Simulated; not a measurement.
# SnS₂ (I-42d)

Theory: DFT PBE, scalar-relativistic, plane waves, PAW.

Cutoff 420 eV; k points 6×6×6 on the computed 6-atom cell (Γ-centred); Gaussian smearing, width 0.02 eV; no spin polarisation.

The structure is relaxed at this level of theory with its symmetry kept. This form isn't the usual stable structure of the compound.

```cif
data_structure
_symmetry_space_group_name_H-M 'I-42d'
_symmetry_Int_Tables_number 122
_cell_length_a 6.1318
_cell_length_b 6.1318
_cell_length_c 9.8630
_cell_angle_alpha 90.000
_cell_angle_beta 90.000
_cell_angle_gamma 90.000
_cell_volume 370.84
loop_
_atom_site_label
_atom_site_type_symbol
_atom_site_symmetry_multiplicity
_atom_site_Wyckoff_symbol
_atom_site_fract_x
_atom_site_fract_y
_atom_site_fract_z
_atom_site_occupancy
Sn1 Sn 4 a 0.00000 0.50000 0.25000 1
S1 S 8 d 0.76614 0.75000 0.12500 1
```

```
Space group                                                                                                                                 : I-42d (No. 122)
Volume per atom                                                                                                                             : 30.90 Å³
Formation energy from the elements' standard states (uncorrected)                                                                           : -0.318 eV/atom
Kohn–Sham band gap                                                                                                                          : 1.89 eV, direct at Γ
Löwdin character of the top 1 eV of the valence band                                                                                        : S 3p 96 %
Löwdin character of the lowest 1 eV of the conduction band                                                                                  : S 3p 54 %, Sn 5s 33 %
Electron masses at the edge by Cartesian direction of the standard setting (m_e; degenerate bands sorted by energy; no spin-orbit coupling) : x: 0.40; y: 0.40; z: 0.41
Hole masses at the edge by Cartesian direction of the standard setting (m_e; degenerate bands sorted by energy; no spin-orbit coupling)     : x: 1.3; y: 1.3; z: 0.40
Bulk modulus                                                                                                                                : 10.5 GPa
Its pressure derivative                                                                                                                     : 2.7
Electronic dielectric constant xx, yy, zz of the standard setting (independent particles)                                                   : 6.4, 6.4, 5.9
Bader charges (e)                                                                                                                           : Sn (2 in the cell) 1.47, S (4 in the cell) -0.73
```

Run times: 14 of the runs behind this (inputs of 2 to 32 atoms) needed 6.6 s to 7.3 min of wall time each (median 93 s), on 1 to 10 threads of various Intel Xeon processors (where recorded). Of these: PBE cell relaxation, 53 s on one thread; PBE single point, 89 s on one thread; PBE fixed-volume relaxation (7 runs), 86 s to 2.4 min each on one thread. Launch command of the longest: `dft run input.yaml --threads 1 --pin off --max-ram 2560MiB --backend cpu --events-out ev --progress --plain --runs-dir out`. Each time covers all that its run computed. Some hosts were shared, and the program was a development build.
